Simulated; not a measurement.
# LaNiC2 (Amm2): equation of state

The task here is to estimate one member of a computed series from the others.

Method: DFT r²SCAN, scalar-relativistic, plane waves, PAW.

## Starting point

It takes space group Amm2 (No. 38, orthorhombic). Conventional cell: a = 4.013 Å, b = 4.537 Å, c = 6.116 Å, α = 90.00°, β = 90.00°, γ = 90.00°. La (site symmetry mm2) is surrounded by 8 C at 2.81 to 2.83 Å and 6 Ni at 3.10 to 3.11 Å. Ni (site symmetry mm2) is surrounded by 4 C at 1.97 to 2.01 Å. C (site symmetry m) has 1 C at 1.36 Å as nearest neighbours.

Structure file:

```
CELL_PARAMETERS angstrom
4.01270 0.00000 0.00000
0.00000 2.26845 3.05798
0.00000 -2.26845 3.05798
ATOMIC_POSITIONS crystal
La 0.00000 0.00046 0.00046
Ni 0.50000 0.61136 0.61136
C 0.50000 0.45101 0.15216
C 0.50000 0.15216 0.45101
```

An earlier run at r²SCAN left this cell at 13.918 Å³/atom and -0.09 GPa (10×12×12 mesh).

Volume factors to run: 0.980, 1.020, 0.960, 1.040.

Set-up of the first run:

Contents of input.yaml:

```yaml
crystal:
  lattice:
    - [3.9857687765, 0.0, 0.0]
    - [0.0, 2.253222785, 3.0374606109]
    - [0.0, -2.253222785, 3.0374606109]
  atoms:
    - { symbol: La, position: [0.0, 0.0004599301, 0.0004599301] }
    - { symbol: Ni, position: [0.5, 0.6113639858, 0.6113639858] }
    - { symbol: C, position: [0.5, 0.4510146527, 0.1521604314] }
    - { symbol: C, position: [0.5, 0.1521604314, 0.4510146527] }
basis:
  ecutwfc: 500
  ecutrho_ratio: 4
kpoints:
  mp_grid: { grid: [10, 12, 12] }
hamiltonian:
  xc: r2scan
scf:
  occupations: { method: gaussian, width: 0.05 }
output:
  forces: true
  stress: true
  eigenvalues: true
relax:
  f_tol: 0.01
  max_steps: 40
  cell: { stress_tol: 0.1, fix: [volume] }
```

Run with:

```sh
> dft run input.yaml --threads 4 --pin off --max-ram 10240MiB --backend cpu --events-out ev --progress --plain --runs-dir out
```

Among the steps run: Scaling the volume by 0.980; At 1.020 of the relaxed volume; Volume × 0.960; At 1.040 of the relaxed volume.

One table of the session follows, with a row left open; its other results are not shown here.

It belongs to the step «Energy and pressure against volume». 

| volume (Å³/atom) | energy (meV/atom) | pressure (GPa) |
| --- | --- | --- |
| 13.361 | 9.89 | 6.03 |
| 13.639 | 2.28 | 2.80 |
| 13.918 | 0.00 | -0.09 |
| 14.196 | ? | ? |
| 14.475 | 9.16 | -4.99 |

Estimate the missing values for volume (Å³/atom) = 14.196.

Worked estimate for «energy (meV/atom)». A straight line through the neighbours (13.918, 0.00) and (14.475, 9.16) gives 0.00 + (9.16 − 0.00) × (14.196 − 13.918) / (14.475 − 13.918) = 4.57; a parabola fitted to 3 rows on both sides gives 2.29.

**Answer.** energy (meV/atom): 2.47; pressure (GPa): -2.67. In «energy (meV/atom)» the line misses by +2.10 and the parabola by -0.18.

Wall-clock times with 4 atoms in the input, where recorded: r2SCAN single point, 82 s; r2SCAN fixed-volume relaxation (4 runs), 1.9 to 2 min each. They ran on 4 threads of Arm Neoverse V2. This isn't a like-for-like benchmark. The hosts were shared, so the times are rough. The program was a development build.
